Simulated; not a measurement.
The system is TiZn3.

```
Zn Ti
1.0
     3.88083    0.00000    0.00000
     0.00000    3.88083    0.00000
     0.00000    0.00000    3.88083
Zn Ti
3 1
Direct
  0.50000 0.00000 0.50000
  0.50000 0.50000 0.00000
  0.00000 0.50000 0.50000
  0.00000 0.00000 0.00000
```

The cell comes from a database or a generator and needn't be the stable form of this composition.

Base run:

```yaml
Program: an electronic-structure code
Functional: BLYP
Potentials_or_basis: built-in PAW
Cutoff: "420 eV (not typed: the program's choice for these potentials)"
k_mesh: 5 × 5 × 5
Occupations: fermi-dirac, width 0.05 eV
Spin: no spin polarisation
```

Its results: band gap on the k mesh none (metal or under the smearing width); pressure 8.8 GPa.

Task: The run is repeated on the same cell with these changes: functional from BLYP to RPBE. What comes out?

Result: Band gap on the k mesh none (metal or under the smearing width); pressure 7.0 GPa.

Caveats: the PAW data sets come from PBE, with cores solved anew for the run's functional, which leaves a small shift of forces and pressure.

Wall time of the runs with 4 atoms in the input: RPBE band structure, 3.5 s; BLYP band structure, 3.6 s. They ran on 2 threads of Arm Neoverse V1. The times give a sense of scale, and aren't a controlled comparison. The hosts were shared, so the times are rough. The program was a development build.
